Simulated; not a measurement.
# ZrPRu (P-62m): notebook

Runs on ZrPRu. Level: PBEsol+U. Tasks: relaxation of cell and atoms.

Everything below comes from runs of the program. Logs are shortened: lines on timing, memory, paths and dates and some standing lists are left out, and cuts for length are marked.

### 1 The structure

It takes space group P-62m (No. 189, hexagonal). The conventional cell has a = 6.454 Å, b = 6.454 Å, c = 3.801 Å, α = 90.00°, β = 90.00°, γ = 120.00°. Ru (site symmetry m2m) is surrounded by 4 P at 2.47 to 2.49 Å and 2 Ru at 2.73 Å. Zr (site symmetry m2m) has 5 P at 2.68 to 2.72 Å and 6 Ru at 2.90 to 3.01 Å as nearest neighbours. Around P (site symmetry -62m) lie 6 Ru at 2.47 Å and 3 Zr at 2.68 Å. P (site symmetry -6) is surrounded by 3 Ru at 2.49 Å and 6 Zr at 2.72 Å.

The cell is a database's computed one.

### 2 Relaxation of cell and atoms, PBEsol+U

input.yaml

```yaml
crystal:
  lattice:
    - [6.4543810399, 0.0, 0.0]
    - [-3.22719052, 5.5896579463, 0.0]
    - [0.0, 0.0, 3.80104855]
  atoms:
    - { symbol: Ru, position: [0.0, 0.24439269, 0.5] }
    - { symbol: Ru, position: [0.24439269, 0.0, 0.5] }
    - { symbol: Ru, position: [0.75560731, 0.75560731, 0.5] }
    - { symbol: Zr, position: [0.0, 0.58407478, 0.0] }
    - { symbol: Zr, position: [0.58407478, 0.0, 0.0] }
    - { symbol: Zr, position: [0.41592522, 0.41592522, 0.0] }
    - { symbol: P, position: [0.0, 0.0, 0.0] }
    - { symbol: P, position: [0.3333333333, 0.6666666667, 0.5] }
    - { symbol: P, position: [0.6666666667, 0.3333333333, 0.5] }
hamiltonian:
  xc: pbesol
  pseudopotentials: { kind: paw }
  hubbard:
    sites:
      - { species: Ru, l: d, u_eff: 3.0 }
      - { species: Zr, l: d, u_eff: 3.0 }
kpoints:
  mp_grid: { grid: [5, 5, 7] }
scf:
  occupations: { method: fermi_dirac, width: 0.05 }
output:
  forces: true
  stress: true
  eigenvalues: true
relax:
  f_tol: 0.01
  max_steps: 40
  cell: { stress_tol: 0.05 }
```

Potentials or basis: built-in PAW.

Launch:

```console
$ dft run input.yaml --threads 4 --pin off --max-ram 11264MiB --backend cpu --events-out ev --progress --plain --runs-dir out
```

The log of the run:

```text
Warning: RAYON_NUM_THREADS=4 ignored (pool sized by the plan → 4); use --threads N
Ru: projections on atomic orbitals take those of the free atom [Ar 3d10] 4s2 4p6 4d7 5s1, of charge +0.00 (hamiltonian.pseudopotentials.projection_atoms); the dataset's partial waves leave at most 8.1e-6 of an orbital's norm unspanned inside its sphere
Zr: projections on atomic orbitals take those of the free atom [Ar 3d10] 4s2 4p6 4d2 5s2, of charge +0.00 (hamiltonian.pseudopotentials.projection_atoms); the dataset's partial waves leave at most 4.4e-6 of an orbital's norm unspanned inside its sphere
P: projections on atomic orbitals take those of the free atom [Ne] 3s2 3p3, of charge +0.00 (hamiltonian.pseudopotentials.projection_atoms); the dataset's partial waves leave at most 1.0e-7 of an orbital's norm unspanned inside its sphere
Engine: dft, aarch64-unknown-linux-gnu
Pseudopotentials: kind: paw
Pseudopotential: Ru, paw, valence charge 16, recommended cutoff 420 eV (normal), Ru.paw
Pseudopotential: Zr, paw, valence charge 12, recommended cutoff 420 eV (normal), Zr.paw
Pseudopotential: P, paw, valence charge 5, recommended cutoff 420 eV (normal), P.paw
Functional definition: PBEsol
  exchange = pbesol_x
  correlation = pbesol_c
Crystal: 9 atoms, lattice volume = 137.133 Å³
Basis set: ecut = 420 eV, 2725 PW (Γ), exchange–correlation on 90×90×54 points (8 copies of the dense FFT grid, shifted against one another)
Bands: 60, of which v1, the nominal top of the filled ones, is band 50 counted from 1 (49 counted from 0)
Symmetry: 12 space group operations
Space group: P-62m (ITA 189), of the structure as read, at distance tolerance 5.2e-5 Å
k-points: 20 of 175 (time reversal used)
Non-local potential: Ru, projectors of the file, l = 0: 3, l = 1: 2, l = 2: 2, l = 3: 1
Non-local potential: Zr, projectors of the file, l = 0: 3, l = 1: 2, l = 2: 2, l = 3: 2
Non-local potential: P, projectors of the file, l = 0: 2, l = 1: 2, l = 2: 2
PAW form: soft (Blöchl's): semilocal exchange-correlation on the pseudo side does not see the compensation charge
PAW frozen core: Ru, regenerated for the run's functional, and the local potential with it (the file was generated under x = pbe(κ = 0.804, μ = 0.2195149727645171), c = pbe(β = 0.06672455060314922))
[... 118 lines left out ...]
  atom   2  Ru    -0.00012719    -0.00000000     0.00000000
  atom   3  Ru     0.00006360     0.00011015     0.00000000
  atom   4  Zr     0.00002790    -0.00004832     0.00000000
  atom   5  Zr    -0.00005580    -0.00000000     0.00000000
  atom   6  Zr     0.00002790     0.00004832     0.00000000
  atom   7  P     -0.00000000     0.00000000     0.00000000
  atom   8  P     -0.00000000    -0.00000000     0.00000000
  atom   9  P     -0.00000000     0.00000000     0.00000000
  max |Σ_I F_I| component: 2.13e-16 eV/Å
--- Stress (GPa, compression-positive) ---
        0.000832      -0.000000       0.000000
       -0.000000       0.000832       0.000000
        0.000000       0.000000      -0.000792
  P = ⅓ Tr σ = 0.0003 GPa (0.003 kbar)
--- Band table (eV; the first three rows and the last of 20) ---
  k-point 0: bands = ["-53.6064", "-53.5687", "-53.5687", "-31.3108", "-31.2635", "-31.2635", "-24.0729", "-23.8472", "-23.8472", "-23.6855", "-23.6855", "-23.6396", "-23.5320", "-23.4839", "-23.4839", "-9.6895", "-9.4877", "-9.4877", "-9.4087", "-9.3488", "-9.3488", "-9.2867", "-9.1842", "-9.1842", "5.3680", "6.6370", "7.2370", "12.0176", "12.0176", "12.0640", "12.6657", "12.6657", "13.1215", "13.4425", "14.0460", "14.0460", "14.4921", "14.4921", "14.9968", "14.9968", "15.0586", "15.6865", "15.6865", "15.7674", "16.1762", "16.1762", "17.5230", "17.9815", "18.2591", "18.2591", "18.8593", "19.1462", "19.1462", "19.4912", "19.6209", "19.6209", "20.6059", "20.8593", "20.8593", "21.1334"]
  k-point 1: bands = ["-53.6068", "-53.5680", "-53.5680", "-31.3100", "-31.2635", "-31.2635", "-24.0724", "-23.8481", "-23.8481", "-23.6850", "-23.6850", "-23.6385", "-23.5335", "-23.4870", "-23.4870", "-9.6852", "-9.4842", "-9.4842", "-9.4375", "-9.3680", "-9.3680", "-9.2873", "-9.1828", "-9.1828", "5.5568", "6.6849", "7.1570", "12.0377", "12.1932", "12.1932", "12.7924", "12.7924", "13.2288", "13.2428", "13.8430", "13.8430", "14.5301", "14.5301", "14.7497", "14.7497", "14.8316", "15.5314", "15.6787", "15.6787", "16.6436", "16.6436", "17.6662", "17.9278", "18.2597", "18.2597", "18.9330", "19.0177", "19.0177", "19.7223", "19.7223", "19.7441", "20.1059", "20.5615", "20.5615", "21.0299"]
  k-point 2: bands = ["-53.6077", "-53.5666", "-53.5666", "-31.3066", "-31.2631", "-31.2631", "-24.0714", "-23.8502", "-23.8502", "-23.6838", "-23.6838", "-23.6364", "-23.5368", "-23.4938", "-23.4938", "-9.6758", "-9.5026", "-9.4762", "-9.4762", "-9.4113", "-9.4113", "-9.2886", "-9.1794", "-9.1794", "6.0363", "6.7890", "6.9761", "11.9616", "12.5234", "12.6019", "12.6019", "12.9519", "12.9519", "13.4341", "13.4341", "13.4834", "14.6080", "14.6239", "14.6239", "14.8603", "14.8603", "15.5307", "15.7970", "15.7970", "16.8733", "16.8733", "17.1935", "17.8249", "18.0052", "18.0052", "18.9809", "19.2019", "19.2019", "19.3256", "19.7648", "19.7648", "20.1375", "20.1375", "20.4334", "21.8517"]
  k-point 19: bands = ["-53.6027", "-53.5674", "-53.5665", "-31.2910", "-31.2817", "-31.2608", "-24.0701", "-23.8493", "-23.8471", "-23.6888", "-23.6861", "-23.6340", "-23.5466", "-23.4970", "-23.4954", "-9.5580", "-9.5049", "-9.4854", "-9.4798", "-9.4550", "-9.4014", "-9.3050", "-9.2916", "-9.2189", "6.5838", "6.8436", "6.8742", "11.2312", "11.9653", "12.1421", "12.8699", "13.0570", "13.2686", "13.4373", "13.6736", "13.7759", "14.8687", "15.1897", "15.3132", "15.3369", "15.4640", "15.7268", "15.7613", "15.9694", "16.0711", "16.3278", "16.5268", "16.5594", "17.1939", "17.2008", "18.9488", "19.5330", "20.1216", "20.2896", "20.3664", "20.6038", "20.6602", "21.1667", "21.1747", "21.5212"]
Occupation matrices written to <dir>
--- Relaxed structure (6 steps of the walk, 6 accepted, 1 SCFs on fresh bases) ---
  F+E_penalty+E_count = -32048.59409927 eV   max|allowed force component| = 1.272e-4 eV/Å   (the final SCF, on the basis selected at the relaxed cell)
  cell:  # Å, volume = 135.7457 Å³
    - [6.4070412059200486, 2.8655986593734757e-11, 6.905187312215669e-36]
    - [-3.2035206029848404, 5.548660447406118, 7.591921306817533e-35]
    - [4.06653280255139e-36, 5.39739808338639e-35, 3.818392381590937]
  atoms:
    - { symbol: Ru, position: [1.3877787807814457e-17, 0.2468840599127752, 0.5] }
    - { symbol: Ru, position: [0.24688405991277512, 6.280656577267083e-21, 0.5] }
    - { symbol: Ru, position: [0.753115940087225, 0.7531159400872252, 0.5] }
    - { symbol: Zr, position: [-5.551115123125783e-17, 0.5817945248684806, -2.6727647100921956e-51] }
    - { symbol: Zr, position: [0.5817945248684807, 2.806641185954112e-20, 0.0] }
    - { symbol: Zr, position: [0.4182054751315194, 0.4182054751315194, -1.3363823550460978e-51] }
    - { symbol: P, position: [5.468617576893696e-20, 5.711213627207975e-20, 0.0] }
    - { symbol: P, position: [0.3333333333333333, 0.6666666666666669, 0.5] }
    - { symbol: P, position: [0.6666666666666667, 0.3333333333333333, 0.5] }
```

Run time: 33 s. Hardware: 4 threads of Arm Neoverse V2, shared host; peak memory 0.65 GiB.

What came out:

| Quantity | Value |
| --- | --- |
| Free energy | -32048.5941 eV |
| Relaxed volume | 15.08 Å³/atom |
| Relaxed cell | a = 6.407 Å, b = 6.407 Å, c = 3.818 Å, α = 90.00°, β = 90.00°, γ = 120.00° |
| Space group after relaxing (to 0.05 Å) | P-62m (No. 189) |
| Energy gained by relaxing | 2.5 meV/atom |
| Ionic steps | 7 |
| Pressure after relaxing | 0.0 GPa |
| Band gap on the k mesh | none (metal or under the smearing width) |

Step by step:
```
step  energy change (eV)  largest force (eV/Å)  volume (Å³)
   1              0.0000                0.2800       137.13
   2             -0.0127                0.1014       134.50
   3             -0.0224                0.0865       135.63
   4             -0.0231                0.0058       135.78
   5             -0.0233                0.0029       135.76
   6             -0.0233                0.0001       135.75
   7             -0.0229                0.0001       135.75
```

Final structure:
```yaml
crystal:
  lattice:
    - [6.40704, 0.00000, 0.00000]
    - [-3.20352, 5.54866, 0.00000]
    - [0.00000, 0.00000, 3.81839]
  atoms:
    - { symbol: Ru, position: [0.00000, 0.24688, 0.50000] }
    - { symbol: Ru, position: [0.24688, 0.00000, 0.50000] }
    - { symbol: Ru, position: [0.75312, 0.75312, 0.50000] }
    - { symbol: Zr, position: [0.00000, 0.58179, 0.00000] }
    - { symbol: Zr, position: [0.58179, 0.00000, 0.00000] }
    - { symbol: Zr, position: [0.41821, 0.41821, 0.00000] }
    - { symbol: P, position: [0.00000, 0.00000, 0.00000] }
    - { symbol: P, position: [0.33333, 0.66667, 0.50000] }
    - { symbol: P, position: [0.66667, 0.33333, 0.50000] }
```

Eigenvalues of the final occupation matrices:
```
  site  spin  trace               eigenvalues
site 1     1   3.79  0.62 0.77 0.78 0.81 0.82
site 2     1   3.79  0.62 0.77 0.78 0.81 0.82
site 3     1   3.79  0.62 0.77 0.78 0.81 0.82
site 4     1   1.52  0.20 0.27 0.29 0.37 0.40
site 5     1   1.52  0.20 0.27 0.29 0.37 0.40
site 6     1   1.52  0.20 0.27 0.29 0.37 0.40
```

Caveat: the plane-wave basis is chosen anew once the cell has moved, so the energies of steps on either side of that aren't comparable; U without spin polarisation on a metal has little footing; the PAW data sets come from PBE, with cores solved anew for the run's functional, which leaves a small shift of forces and pressure; the U is typed as a test and isn't derived for this compound.

### 3 Relaxation of cell and atoms, PBEsol+U

Changes to input.yaml since step 2:

```diff
@@ -20,4 +20,4 @@
     sites:
-      - { species: Ru, l: d, u_eff: 3.0 }
-      - { species: Zr, l: d, u_eff: 3.0 }
+      - { species: Ru, l: d, u_eff: 4.0 }
+      - { species: Zr, l: d, u_eff: 4.0 }
 kpoints:
```

Potentials or basis: built-in PAW.

Launch:

```console
$ dft run input.yaml --threads 4 --pin off --max-ram 11264MiB --backend cpu --events-out ev --progress --plain --runs-dir out
```

It took 24 s on 4 threads of Arm Neoverse V2, shared host; peak memory 0.66 GiB.

The run converged. Its results:

| Property | Result |
| --- | --- |
| Free energy | -32042.8836 eV |
| Relaxed volume | 15.16 Å³/atom |
| Relaxed cell | a = 6.410 Å, b = 6.410 Å, c = 3.835 Å, α = 90.00°, β = 90.00°, γ = 120.00° |
| Space group after relaxing (to 0.05 Å) | P-62m (No. 189) |
| Energy gained by relaxing | 3.5 meV/atom |
| Ionic steps | 5 |
| Pressure after relaxing | 0.0 GPa |
| Largest force after relaxing | 0.009 eV/Å |
| Band gap on the k mesh | none (metal or under the smearing width) |

Forces on the atoms (eV/Å):
```
Ru   0.005 -0.008  0.000
Ru  -0.009  0.000  0.000
Ru   0.005  0.008  0.000
Zr   0.002 -0.003  0.000
Zr  -0.003  0.000  0.000
Zr   0.002  0.003  0.000
P    0.000  0.000  0.000
P    0.000  0.000  0.000
P    0.000  0.000  0.000
```

The path:
```
step  energy change (eV)  largest force (eV/Å)  volume (Å³)
   1              0.0000                0.4381       137.13
   2             -0.0238                0.1457       135.76
   3             -0.0316                0.0163       136.46
   4             -0.0317                0.0093       136.46
   5             -0.0315                0.0094       136.46
```

Final structure:
```
CELL_PARAMETERS angstrom
6.40971 0.00000 0.00000
-3.20486 5.55097 0.00000
0.00000 0.00000 3.83536
ATOMIC_POSITIONS crystal
Ru 0.00000 0.24816 0.50000
Ru 0.24816 0.00000 0.50000
Ru 0.75184 0.75184 0.50000
Zr 0.00000 0.58094 0.00000
Zr 0.58094 0.00000 0.00000
Zr 0.41906 0.41906 0.00000
P 0.00000 0.00000 0.00000
P 0.33333 0.66667 0.50000
P 0.66667 0.33333 0.50000
```

Levels at points of the mesh, in eV from the Fermi level:
```tsv
k point	band 47	band 48	band 49	band 50	band 51	band 52	band 53	band 54
(0.00, 0.00, 0.00)	-0.74	-0.31	0.17	0.17	0.75	1.00	1.00	1.31
```

Eigenvalues of the final occupation matrices:
```csv
site,spin,trace,eigenvalues
site 1,1,3.82,0.61 0.77 0.80 0.82 0.82
site 2,1,3.82,0.61 0.77 0.80 0.82 0.82
site 3,1,3.82,0.61 0.77 0.80 0.82 0.82
site 4,1,1.49,0.17 0.26 0.28 0.37 0.40
site 5,1,1.49,0.17 0.26 0.28 0.37 0.40
site 6,1,1.49,0.17 0.26 0.28 0.37 0.40
```

Caveat: the plane-wave basis is chosen anew once the cell has moved, so the energies of steps on either side of that aren't comparable; U without spin polarisation on a metal has little footing; the PAW data sets come from PBE, with cores solved anew for the run's functional, which leaves a small shift of forces and pressure; the U is typed as a test and isn't derived for this compound.

[end of part 1 of 2]
